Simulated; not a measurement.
A run of the program:

File input.yaml:

```yaml
crystal:
  lattice:
    - [5.3031, 0.0, 0.0]
    - [0.0, 5.3031, 0.0]
    - [0.0, 0.0, 3.9348]
  atoms:
    - { symbol: W, position: [0.0, 0.5, 0.0664] }
    - { symbol: W, position: [0.5, 0.0, 0.9336] }
    - { symbol: O, position: [0.0, 0.5, 0.506] }
    - { symbol: O, position: [0.5, 0.0, 0.494] }
    - { symbol: O, position: [0.25, 0.25, 0.0] }
    - { symbol: O, position: [0.75, 0.25, 0.0] }
    - { symbol: O, position: [0.75, 0.75, 0.0] }
    - { symbol: O, position: [0.25, 0.75, 0.0] }
hamiltonian:
  xc: r2scan
  pseudopotentials: { kind: paw }
kpoints:
  mp_grid: { grid: [4, 4, 5] }
  band_path:
    path:
      - [[0.0, 0.0, 0.0], [0.0, 0.5, 0.0], [0.5, 0.5, 0.0], [0.0, 0.0, 0.0], [0.0, 0.0, 0.5], [0.0, 0.5, 0.5], [0.5, 0.5, 0.5], [0.0, 0.0, 0.5]]
      - [[0.0, 0.5, 0.0], [0.0, 0.5, 0.5]]
      - [[0.5, 0.5, 0.0], [0.5, 0.5, 0.5]]
    npoints: 10
scf:
  occupations: { method: fermi_dirac, width: 0.05 }
  n_extra_bands: 20
output:
  forces: true
  stress: true
  eigenvalues: true
  fatbands: true
```

Potentials or basis: built-in PAW.

The run is started by

```bash
$ dft run input.yaml --threads 4 --pin off --max-ram 11264MiB --backend cpu --events-out ev --progress --plain --runs-dir out
```

Hardware: 4 threads of AMD EPYC 7R43 64-Core Processor (Zen 3), with other jobs on the host.

Q: Estimate the wall time of this run.

A: Run time: 9.8 s on 4 threads of AMD EPYC 7R43 64-Core Processor (Zen 3), on a shared host, peak memory 0.8 GiB. Counts: scf iterations 8, plane waves 2803, k points 18, bands 52.
